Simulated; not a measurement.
# ZnO with Na replacing Zn: what each run costs

ZnO with Na replacing Zn, cell charge -1. Cell: 48 atoms, space group P1, a = 6.499 Å, b = 9.748 Å, c = 10.411 Å, α = 90.00°, β = 90.00°, γ = 120.00°.

All runs are DFT with the program on 4 threads of Intel Xeon 6975P-C (Granite Rapids) (x86_64; 16 cores open to the job, memory cap 8.0 GiB, no GPU), a shared host.

Problem. Rank the runs by wall time, shortest first.
A. single point, PBE, 420 eV, 3×2×2 k-points, smearing 0.01 eV
B. relaxation of the ions, PBE, 420 eV, 3×2×2 k-points, smearing 0.01 eV
C. single point at relaxed positions, r2SCAN, 500 eV, 3×2×2 k-points, smearing 0.01 eV

Solution. A (51 s, 3.2 GiB), C (88 s, 4.7 GiB), B (3 min, 3.8 GiB).
